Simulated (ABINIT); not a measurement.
# GaP (F-43m) in ABINIT: a series of runs, part 2 of 2

ABINIT 10.8.3 (patched build). The steps go on from the part before.

### 3 Equation of state, revPBE+D3

run.abi reads:

```
# Datasets: one volume each
ndtset 7
getwfk -1
scalecart1 3*0.9795861087
scalecart2 3*0.9864848297
scalecart3 3*0.9932883884
scalecart4 3*1.0000000000
scalecart5 3*1.0066227096
scalecart6 3*1.0131594038
scalecart7 3*1.0196128224

# Pseudopotentials
pp_dirpath "./"
pseudos "Ga.GGA_PBE-JTH.xml, P.GGA_PBE-JTH.xml"

# Structure
acell 3.8540855109 3.8540855109 3.8540855109 Angstrom
rprim
     0.0000000000     0.7071067812     0.7071067812
     0.7071067812     0.0000000000     0.7071067812
     0.7071067812     0.7071067812     0.0000000000
ntypat 2
znucl 31 15
natom 2
typat 1 2
xred
     0.0000000000     0.0000000000     0.0000000000
     0.7500000000     0.7500000000     0.7500000000

# Plane-wave basis
ecut 544.227725 eV
pawecutdg 40.0

# k points
kptopt 1
ngkpt 8 8 8
nshiftk 1
shiftk 0.0 0.0 0.0

# Exchange and correlation
ixc 14
vdw_xc 6

# Bands and occupations
nband 13
occopt 3
tsmear 0.00183747

# SCF cycle
nstep 100
tolvrs 1.0e-9

# Output
iomode 3
prtwf 1
prtden 0
prteig 0
prtebands 0
enunit 1
```

Potentials or basis: JTH PAW PBE v2.0.

On the command line:

```
$ abinit run.abi > log 2>&1
```

run.abo:

```text
.Version 10.8.3 of ABINIT
 DATASET    1 : space group F-4 3 m (#216); Bravais cF (face-center cubic)
================================================================================
 Values of the parameters that define the memory need for DATASET  1.
     intxc =       0    ionmov =       0      iscf =      17    lmnmax =      18
     lnmax =       6     mgfft =      30  mpssoang =       3    mqgrid =    3001
     natom =       2  nloc_mem =       2    nspden =       1   nspinor =       1
    nsppol =       1      nsym =      24    n1xccc =       1    ntypat =       2
    occopt =       3   xclevel =       2
       mpw =        1121          nfft =       27000          nkpt =          29
 PAW method is used; the additional fine FFT grid is defined by:
   mgfftf=        45    nfftf =     91125
================================================================================
================================================================================
[... 71 lines left out ...]
 DATASET    7 : space group F-4 3 m (#216); Bravais cF (face-center cubic)
================================================================================
 Values of the parameters that define the memory need for DATASET  7.
     intxc =       0    ionmov =       0      iscf =      17    lmnmax =      18
     lnmax =       6     mgfft =      30  mpssoang =       3    mqgrid =    3001
     natom =       2  nloc_mem =       2    nspden =       1   nspinor =       1
    nsppol =       1      nsym =      24    n1xccc =       1    ntypat =       2
    occopt =       3   xclevel =       2
       mpw =        1254          nfft =       27000          nkpt =          29
 PAW method is used; the additional fine FFT grid is defined by:
   mgfftf=        45    nfftf =     91125
================================================================================
================================================================================

--------------------------------------------------------------------------------
------------- Echo of variables that govern the present computation ------------
--------------------------------------------------------------------------------
 -outvars: echo values of preprocessed input variables --------
            acell      7.2831660814E+00  7.2831660814E+00  7.2831660814E+00 Bohr
              amu      6.97230000E+01  3.09737620E+01
             ecut      2.00000000E+01 Hartree
[... 150 lines left out ...]

   4.33120550E+02                                ecore*ucvol(ha*bohr**3)
--------------------------------------------------------------------------------

================================================================================

--- !BeginCycle
iteration_state: {dtset: 1, }
solver: {iscf: 17, nstep: 100, nline: 4, wfoptalg: 10, }
tolerances: {tolvrs: 1.00E-09, }
...
[... 1227 lines left out ...]
-Cartesian components of stress tensor (GPa)         [Pressure= -3.5022E+00 GPa]
- sigma(1 1)=  3.50218818E+00  sigma(3 2)=  0.00000000E+00
- sigma(2 2)=  3.50218818E+00  sigma(3 1)=  0.00000000E+00
- sigma(3 3)=  3.50218818E+00  sigma(2 1)=  0.00000000E+00

== END DATASET(S) ==============================================================
================================================================================

 -outvars: echo values of variables after computation  --------
            acell      7.2831660814E+00  7.2831660814E+00  7.2831660814E+00 Bohr
           etotal1    -8.5724184862E+01
           etotal2    -8.5725261401E+01
           etotal3    -8.5725945194E+01
           etotal4    -8.5726276570E+01
           etotal5    -8.5726290723E+01
           etotal6    -8.5726020671E+01
           etotal7    -8.5725495603E+01
            fcart1     8.3397172780E-30 -8.3397172780E-30  1.6679434556E-30
                      -8.3397172780E-30  8.3397172780E-30 -1.6679434556E-30
            fcart2     6.6251165351E-30  6.6251165351E-30 -1.9875349605E-29
                      -6.6251165351E-30 -6.6251165351E-30  1.9875349605E-29
            fcart3    -0.0000000000E+00 -0.0000000000E+00 -0.0000000000E+00
                      -0.0000000000E+00 -0.0000000000E+00 -0.0000000000E+00
            fcart4     3.2677884784E-30  3.2677884784E-30 -9.8033654353E-30
                      -3.2677884784E-30 -3.2677884784E-30  9.8033654353E-30
            fcart5    -0.0000000000E+00 -0.0000000000E+00 -0.0000000000E+00
                      -0.0000000000E+00 -0.0000000000E+00 -0.0000000000E+00
[... 38 lines left out ...]
                       0.0000000000E+00  0.0000000000E+00  0.0000000000E+00
           xangst1     0.0000000000E+00  0.0000000000E+00  0.0000000000E+00
                       4.0044255642E+00  4.0044255642E+00  4.0044255642E+00
           xangst2     0.0000000000E+00  0.0000000000E+00  0.0000000000E+00
                       4.0326266733E+00  4.0326266733E+00  4.0326266733E+00
           xangst3     0.0000000000E+00  0.0000000000E+00  0.0000000000E+00
                       4.0604387709E+00  4.0604387709E+00  4.0604387709E+00
           xangst4     0.0000000000E+00  0.0000000000E+00  0.0000000000E+00
                       4.0878750001E+00  4.0878750001E+00  4.0878750001E+00
           xangst5     0.0000000000E+00  0.0000000000E+00  0.0000000000E+00
                       4.1149478091E+00  4.1149478091E+00  4.1149478091E+00
           xangst6     0.0000000000E+00  0.0000000000E+00  0.0000000000E+00
                       4.1416689979E+00  4.1416689979E+00  4.1416689979E+00
           xangst7     0.0000000000E+00  0.0000000000E+00  0.0000000000E+00
                       4.1680497665E+00  4.1680497665E+00  4.1680497665E+00
             xred      0.0000000000E+00  0.0000000000E+00  0.0000000000E+00
                       7.5000000000E-01  7.5000000000E-01  7.5000000000E-01
 Calculation completed.
```

Results:

```yaml
Equilibrium_volume: 20.46 Å³/atom
Bulk_modulus: 81 GPa
Pressure_derivative_of_the_bulk_modulus: 4.4
```

Energy against volume, from the lowest point:
| volume (Å³/atom) | energy (meV/atom) |
| --- | --- |
| 19.026 | 28.65 |
| 19.431 | 14.00 |
| 19.836 | 4.70 |
| 20.240 | 0.19 |
| 20.645 | 0.00 |
| 21.050 | 3.67 |
| 21.455 | 10.82 |

Caveat: pressures at fixed basis lie under the slope of the energies; the PAW data sets were made with another functional, which shifts forces and pressure a little.

### 4 Equation of state, RPBE

Changes to run.abi since step 3:

```diff
@@ -16,7 +16,7 @@
 # Structure
-acell 3.8540855109 3.8540855109 3.8540855109 Angstrom
+acell 3*1.0 Angstrom
 rprim
-     0.0000000000     0.7071067812     0.7071067812
-     0.7071067812     0.0000000000     0.7071067812
-     0.7071067812     0.7071067812     0.0000000000
+     0.0000000000     2.7252500000     2.7252500000
+     2.7252500000     0.0000000000     2.7252500000
+     2.7252500000     2.7252500000     0.0000000000
 ntypat 2
@@ -40,4 +40,3 @@
 # Exchange and correlation
-ixc 14
-vdw_xc 6
+ixc 15
 
@@ -46,3 +45,3 @@
 occopt 3
-tsmear 0.00183747
+tsmear 0.05 eV
```

On the command line:

```
$ abinit run.abi > log 2>&1
```

The run converged. Its results:

| Property | Result |
| --- | --- |
| Equilibrium volume | 21.44 Å³/atom (rough: see the caveat) |
| Bulk modulus | 71 GPa (rough) |

Energy against volume, from the lowest point:
```tsv
volume (Å³/atom)	energy (meV/atom)
19.026	75.42
19.431	50.33
19.836	30.94
20.240	16.69
20.645	7.09
21.050	1.66
21.455	0.00
```

Caveat: pressures at fixed basis lie under the slope of the energies; the minimum lies near or beyond the end of the volumes run; the PAW data sets were made with another functional, which shifts forces and pressure a little.

### 5 Band structure, PBE

run.abi reads:

```
ndtset 2

pp_dirpath "./"
pseudos "Ga_ONCV_PBE-1.2.upf, P_ONCV_PBE-1.2.upf"

acell 7.2831660764 7.2831660764 7.2831660764
rprim
     0.0000000000     0.7071067812     0.7071067812
     0.7071067812     0.0000000000     0.7071067812
     0.7071067812     0.7071067812     0.0000000000
ntypat 2
znucl 31 15
natom 2
typat 1 2
xred
     0.0000000000     0.0000000000     0.0000000000
     0.7500000000     0.7500000000     0.7500000000

ecut 40.0

ixc 11

occopt 3
tsmear 0.05 eV

nstep 100

iomode 3
prtwf 0
prteig 0
prtebands 0
prtden1 1

kptopt1 1
ngkpt1 8 8 8
nshiftk1 1
shiftk1 0.0 0.0 0.0
nband1 13
tolvrs1 1.0e-10

iscf2 -2
getden2 1
nband2 17
nbdbuf2 2
tolwfr2 1.0e-12
kptopt2 -9
ndivsm2 6
prteig2 1
prtvol2 -3
kptbounds2
     0.0000000000     0.0000000000     0.0000000000
     0.5000000000     0.0000000000     0.5000000000
     0.5000000000     0.2500000000     0.7500000000
     0.3750000000     0.3750000000     0.7500000000
     0.0000000000     0.0000000000     0.0000000000
     0.5000000000     0.5000000000     0.5000000000
     0.6250000000     0.2500000000     0.6250000000
     0.5000000000     0.2500000000     0.7500000000
     0.5000000000     0.5000000000     0.5000000000
     0.3750000000     0.3750000000     0.7500000000
```

Potentials or basis: SG15 NC PBE v1.2.

On the command line:

```
$ abinit run.abi > log 2>&1
```

run.abo:

```text
.Version 10.8.3 of ABINIT
 DATASET    1 : space group F-4 3 m (#216); Bravais cF (face-center cubic)
================================================================================
 Values of the parameters that define the memory need for DATASET  1.
     intxc =       0    ionmov =       0      iscf =       7    lmnmax =       6
     lnmax =       6     mgfft =      45  mpssoang =       3    mqgrid =    3001
     natom =       2  nloc_mem =       1    nspden =       1   nspinor =       1
    nsppol =       1      nsym =      24    n1xccc =       0    ntypat =       2
    occopt =       3   xclevel =       2
       mpw =        3327          nfft =       91125          nkpt =          29
================================================================================
================================================================================

 DATASET    2 : space group F-4 3 m (#216); Bravais cF (face-center cubic)
================================================================================
 Values of the parameters that define the memory need for DATASET  2.
     intxc =       0    ionmov =       0      iscf =      -2    lmnmax =       6
     lnmax =       6     mgfft =      45  mpssoang =       3    mqgrid =    3001
     natom =       2  nloc_mem =       1    nspden =       1   nspinor =       1
    nsppol =       1      nsym =      24    n1xccc =       0    ntypat =       2
    occopt =       3   xclevel =       2
       mpw =        3327          nfft =       91125          nkpt =         103
================================================================================
================================================================================

--------------------------------------------------------------------------------
------------- Echo of variables that govern the present computation ------------
--------------------------------------------------------------------------------
 -outvars: echo values of preprocessed input variables --------
            acell      7.2831660764E+00  7.2831660764E+00  7.2831660764E+00 Bohr
              amu      6.97230000E+01  3.09737620E+01
             ecut      4.00000000E+01 Hartree
           getden1          0
           getden2          1
             iscf1          7
             iscf2         -2
              ixc          11
[... 1004 lines left out ...]
    1      0.00000000000000     0.00000000000000     0.00000000000000
    2      4.08787499729965     4.08787499729965     4.08787499729965
 length scales=  7.283166076400  7.283166076400  7.283166076400 bohr
              =  3.854085508238  3.854085508238  3.854085508238 angstroms
 Eigenvalues (hartree) for nkpt= 103  k points:
 kpt#   1, nband= 17, wtk=  1.00000, kpt=  0.0000  0.0000  0.0000 (reduced coord)
  -0.35235   -0.35235   -0.35235   -0.34868   -0.34868   -0.27673    0.18230    0.18230
   0.18230    0.24931    0.32557    0.32557    0.32557    0.50625    0.54056    0.54056
   0.64038
 kpt#   2, nband= 17, wtk=  1.00000, kpt=  0.0294  0.0000  0.0294 (reduced coord)
  -0.35240   -0.35233   -0.35233   -0.34869   -0.34867   -0.27618    0.17684    0.18064
   0.18064    0.25456    0.32397    0.32783    0.32783    0.50917    0.53481    0.54106
   0.64161
 kpt#   3, nband= 17, wtk=  1.00000, kpt=  0.0588  0.0000  0.0588 (reduced coord)
  -0.35255   -0.35227   -0.35227   -0.34871   -0.34865   -0.27452    0.16382    0.17599
   0.17599    0.26678    0.31959    0.33431    0.33431    0.51687    0.52122    0.54256
   0.64492
 kpt#   4, nband= 17, wtk=  1.00000, kpt=  0.0882  0.0000  0.0882 (reduced coord)
  -0.35279   -0.35218   -0.35218   -0.34875   -0.34862   -0.27177    0.14751    0.16909
   0.16909    0.28084    0.31378    0.34423    0.34423    0.50218    0.53108    0.54505
   0.65057
 kpt#   5, nband= 17, wtk=  1.00000, kpt=  0.1176  0.0000  0.1176 (reduced coord)
[... 381 lines left out ...]
   0.11221    0.27661    0.38917    0.43695    0.44732    0.53414    0.56167    0.68708
   0.72012
 kpt# 101, nband= 17, wtk=  1.00000, kpt=  0.4000  0.4000  0.7000 (reduced coord)
  -0.35587   -0.35087   -0.35048   -0.34917   -0.34833   -0.17554   -0.05371    0.03958
   0.10729    0.27134    0.38688    0.45479    0.45544    0.52626    0.55798    0.71522
   0.73267
 kpt# 102, nband= 17, wtk=  1.00000, kpt=  0.3875  0.3875  0.7250 (reduced coord)
  -0.35599   -0.35076   -0.35036   -0.34929   -0.34829   -0.17160   -0.05588    0.03657
   0.10303    0.26665    0.37436    0.47214    0.47242    0.52097    0.55801    0.72582
   0.75844
 kpt# 103, nband= 17, wtk=  1.00000, kpt=  0.3750  0.3750  0.7500 (reduced coord)
  -0.35609   -0.35066   -0.35028   -0.34938   -0.34823   -0.16923   -0.05808    0.03778
   0.09957    0.26291    0.35896    0.48547    0.48619    0.52404    0.56383    0.72152
   0.76527

== END DATASET(S) ==============================================================
================================================================================

 -outvars: echo values of variables after computation  --------
            acell      7.2831660764E+00  7.2831660764E+00  7.2831660764E+00 Bohr
           etotal1    -7.2275522983E+01
            fcart1    -0.0000000000E+00 -0.0000000000E+00 -0.0000000000E+00
                      -0.0000000000E+00 -0.0000000000E+00 -0.0000000000E+00
            rprim      0.0000000000E+00  7.0710678120E-01  7.0710678120E-01
                       7.0710678120E-01  0.0000000000E+00  7.0710678120E-01
                       7.0710678120E-01  7.0710678120E-01  0.0000000000E+00
           strten1    -7.7358423366E-05 -7.7358423366E-05 -7.7358423366E-05
                       0.0000000000E+00  0.0000000000E+00  0.0000000000E+00
           xangst      0.0000000000E+00  0.0000000000E+00  0.0000000000E+00
                       4.0878749973E+00  4.0878749973E+00  4.0878749973E+00
             xred      0.0000000000E+00  0.0000000000E+00  0.0000000000E+00
                       7.5000000000E-01  7.5000000000E-01  7.5000000000E-01
 Calculation completed.
```

What came out:

* Free energy: -1966.7172 eV
* Band gap on the k mesh: 1.65 eV, indirect (least direct gap 1.82 eV)
* Valence electrons inside the program's atomic spheres: Ga 10.82; P 2.81

Levels at the corners of the path, in eV from the valence-band top:
```
point  band 7  band 8  band 9  band 10  band 11  band 12
    Γ    0.00    0.00    0.00     1.82     3.90     3.90
    X   -6.75   -2.68   -2.68     1.66     1.83    10.59
    W   -6.54   -3.57   -3.42     4.71     4.87     6.11
    K   -6.54   -3.93   -2.25     2.19     4.81     8.25
    Γ    0.00    0.00    0.00     1.82     3.90     3.90
    L   -6.63   -1.12   -1.12     1.68     4.73     4.73
    U   -6.54   -3.93   -2.25     2.19     4.81     8.25
    W   -6.54   -3.57   -3.42     4.71     4.87     6.11
    L   -6.63   -1.12   -1.12     1.68     4.73     4.73
    K   -6.54   -3.93   -2.25     2.19     4.81     8.25
```

Caveat: the cutoff is too short for stress, so the log's stress isn't used.

### 6 Band structure, PBE

Changes to run.abi since step 5:

```diff
@@ -1,7 +1,10 @@
+# Datasets: ground state, then fixed potential
 ndtset 2
 
+# Pseudopotentials
 pp_dirpath "./"
-pseudos "Ga_ONCV_PBE-1.2.upf, P_ONCV_PBE-1.2.upf"
+pseudos "Ga.GGA_PBE-JTH.xml, P.GGA_PBE-JTH.xml"
 
-acell 7.2831660764 7.2831660764 7.2831660764
+# Structure
+acell 3.8540855109 3.8540855109 3.8540855109 Angstrom
 rprim
@@ -18,11 +21,17 @@
 
-ecut 40.0
+# Plane-wave basis
+ecut 20.0
+pawecutdg 40.0
 
+# Exchange and correlation
 ixc 11
 
+# Bands and occupations
 occopt 3
-tsmear 0.05 eV
+tsmear 0.00183747
 
+# SCF cycle
 nstep 100
 
+# Output
 iomode 3
@@ -32,3 +41,7 @@
 prtden1 1
+prtvha1 1
+prtvclmb1 1
+prtpot1 1
 
+# Dataset 1
 kptopt1 1
@@ -38,4 +51,5 @@
 nband1 13
-tolvrs1 1.0e-10
+tolvrs1 1.0e-9
 
+# Dataset 2: bands along G-X-W-K-G-L-U-W-L-K
 iscf2 -2
```

Potentials or basis: JTH PAW PBE v2.0.

On the command line:

```
$ abinit run.abi > log 2>&1
```

It converged, with:

```yaml
Free_energy: -2334.0452 eV
Pressure: 2.6 GPa
Band_gap_on_the_k_mesh: 1.64 eV, indirect (least direct gap 1.82 eV)
Band_gap_along_the_path: 1.60 eV, indirect (least direct gap 1.82 eV)
Valence_electrons_inside_the_program's_atomic_spheres: Ga 11.07; P 1.59
```

Levels at the corners of the path, in eV from the valence-band top:
| point | band 7 | band 8 | band 9 | band 10 | band 11 | band 12 |
| --- | --- | --- | --- | --- | --- | --- |
| Γ | 0.00 | 0.00 | 0.00 | 1.82 | 3.89 | 3.89 |
| X | -6.75 | -2.68 | -2.68 | 1.65 | 1.82 | 10.58 |
| W | -6.55 | -3.57 | -3.42 | 4.70 | 4.86 | 6.10 |
| K | -6.54 | -3.94 | -2.25 | 2.19 | 4.80 | 8.24 |
| Γ | 0.00 | 0.00 | 0.00 | 1.82 | 3.89 | 3.89 |
| L | -6.63 | -1.12 | -1.12 | 1.67 | 4.72 | 4.72 |
| U | -6.54 | -3.94 | -2.25 | 2.19 | 4.80 | 8.24 |
| W | -6.55 | -3.57 | -3.42 | 4.70 | 4.86 | 6.10 |
| L | -6.63 | -1.12 | -1.12 | 1.67 | 4.72 | 4.72 |
| K | -6.54 | -3.94 | -2.25 | 2.19 | 4.80 | 8.24 |

### 7 The runs side by side

```csv
task,level,potentials or basis,spin,cutoff (eV),fine-grid cutoff,gap on the mesh (eV),pressure (GPa)
band structure,WC,JTH PAW PBE v2.0,"SOC, no magnetisation",544,1088.46 eV,1.48,-0.5
equation of state,revPBE+D3,JTH PAW PBE v2.0,off,544,1088.46 eV,-,-
equation of state,RPBE,JTH PAW PBE v2.0,off,544,1088.46 eV,-,-
band structure,PBE,SG15 NC PBE v1.2,off,1088,-,1.65,-
band structure,PBE,JTH PAW PBE v2.0,off,544,1088.46 eV,1.64,2.6
```

Alike in all rows: cell as given; k mesh 8 × 8 × 8; smearing fermi-dirac 0.05 eV.

Caveats: the PAW data sets were made with another functional, which shifts forces and pressure a little (some runs); pressures at fixed basis lie under the slope of the energies (some runs); the minimum lies near or beyond the end of the volumes run (some runs).

Total energies depend on the potentials used, so only differences within one code and one set of settings carry meaning.

### 8 Comparison with measurements

Step 2. A measured gap of GaP is 2.34 eV (indirect; 10 K; quoted in “Stacking defects in GaP nanowires: Electronic structure and optical properties”, 2018, arxiv:1810.01194); the calculated 1.44 eV misses it by -0.90 eV. The value is that of WC, without temperature or zero-point motion. Semilocal functionals fall short of measured gaps as a rule.

Step 3. Measured bulk modulus of GaP: 87.5 GPa (“Phosphorous dimerization in GaP at high pressure”, 2017, arxiv:1709.06667). This calculation gives 81 GPa (-7.2 %). The fit is for a static lattice scaled at fixed shape and fixed fractional positions.

Step 5. A measured gap of GaP is 2.34 eV (indirect; 10 K; quoted in “Stacking defects in GaP nanowires: Electronic structure and optical properties”, 2018, arxiv:1810.01194); the calculated 1.65 eV misses it by -0.69 eV. Spin-orbit coupling on Ga is left out. The value is that of PBE on a finite k mesh, which can miss the band edges, without temperature or zero-point motion. Semilocal functionals fall short of measured gaps as a rule.

Step 6. Against the measured gap of GaP, 2.34 eV (indirect; 10 K; quoted in “Stacking defects in GaP nanowires: Electronic structure and optical properties”, 2018, arxiv:1810.01194), the calculated 1.60 eV is off by -0.74 eV. Spin-orbit coupling on Ga is left out. The value is that of PBE, without temperature or zero-point motion. Semilocal functionals fall short of measured gaps as a rule.
